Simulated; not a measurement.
SrHg: frozen-core PAW against all-electron methods

```
CELL_PARAMETERS angstrom
3.96300 0.00000 0.00000
0.00000 3.96300 0.00000
0.00000 0.00000 3.96300
ATOMIC_POSITIONS crystal
Sr 0.50000 0.50000 0.50000
Hg 0.00000 0.00000 0.00000
```

Atom numbers follow the list: Sr1, Hg2.

The cell is the one relaxed in the Materials Project (mp-542), not relaxed further here; entries there can be hypothetical.

Methods: DFT, PBE, PAW with the program's default frozen-core files, fully relativistic files with spin-orbit coupling; DFT, PBE, all-electron LAPW, Dirac equation with spin-orbit coupling.

For PAW: a Γ-centred 9×9×9 k mesh, Fermi–Dirac smearing of 0.05 eV, cutoff 420 eV, no spin polarisation. LAPW targets a basis error of 1 meV/atom. The runs share mesh, smearing and spin set-up. Plane-wave (PAW) pressures include the program's estimate of the Pulay term.

Stress and pressure are positive in compression.

Levels count from the Fermi level.

| quantity | PAW | LAPW |
| --- | --- | --- |
| pressure (GPa) | 0.59 | 0.59 |
| highest filled level at R (eV) | -0.751 | -0.751 |
| lowest empty level at R (eV) | 5.145 | 5.144 |
| highest filled level at X (eV) | -2.592 | -2.592 |
| lowest empty level at X (eV) | 1.596 | 1.597 |

Run times: of two timed runs behind this (inputs of 2 atoms), the shorter took 34 s of wall time and the longer 2.5 min, on one thread (processor not recorded). Launch command: `dft run input.yaml --threads 1 --pin off --max-ram 2048MiB --backend cpu --events-out ev --progress --plain --runs-dir out`. The program was a development build.
